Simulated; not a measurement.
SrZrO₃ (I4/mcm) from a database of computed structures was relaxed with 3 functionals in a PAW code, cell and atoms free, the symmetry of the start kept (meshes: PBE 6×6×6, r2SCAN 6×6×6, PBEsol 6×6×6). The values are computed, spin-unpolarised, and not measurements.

The r2SCAN result:
```
Sr Zr O
1.0
    -2.88614    2.88614    4.17817
     2.88614   -2.88614    4.17817
     2.88614    2.88614   -4.17817
Sr Zr O
2 2 6
Direct
  0.75000 0.25000 0.50000
  0.25000 0.75000 0.50000
  0.00000 0.00000 0.00000
  0.50000 0.50000 0.00000
  0.19223 0.69223 0.88447
  0.69223 0.80777 0.50000
  0.30777 0.19223 0.50000
  0.80777 0.30777 0.11553
  0.25000 0.25000 0.00000
  0.75000 0.75000 0.00000
```

Space group I4/mcm (No. 140), tetragonal; conventional cell a = 5.772 Å, c = 8.356 Å, 13.92 Å³ an atom. Around Sr lie 8 O at 2.61–2.89 Å; around Zr lie 6 O at 2.09 Å; around O lie 2 Zr at 2.09 Å and 2 Sr at 2.61 Å; around O lie 2 Zr at 2.09 Å and 4 Sr at 2.89 Å.

(1) Order the functionals by the relaxed volume, smallest first.
A. r2SCAN
B. PBE
C. PBEsol

(2) What lattice does PBE give?

(3) What lattice does PBEsol give?

Answers

(1) C (13.70 Å³/atom), A (13.92 Å³/atom), B (14.17 Å³/atom).

(2) a = 5.809 Å, c = 8.397 Å; the volume differs by +1.8 % from r2SCAN's. Around Sr lie 8 O at 2.63–2.90 Å; around Zr lie 6 O at 2.10–2.11 Å; around O lie 2 Zr at 2.11 Å and 2 Sr at 2.63 Å (further sites aren't listed).

(3) a = 5.736 Å, c = 8.324 Å; the volume differs by -1.6 % from r2SCAN's. Sr has 8 O at 2.59–2.87 Å; Zr has 6 O at 2.08–2.09 Å; O has 2 Zr at 2.09 Å and 2 Sr at 2.59 Å (further sites aren't listed).

Wall times with 10 atoms in the input: PBE band structure, 5.5 s; PBE relaxation, 11 s; PBEsol relaxation, 12 s; r2SCAN relaxation, 17 s. They ran on 4 threads of Intel Xeon 6975P-C (Granite Rapids). Launch command: `dft run input.yaml --threads 4 --pin off --max-ram 6451MiB --backend cpu --events-out ev --progress --plain --runs-dir out`. Each time covers all that its run computed. The hosts were shared, so the times are rough. The program was a development build.
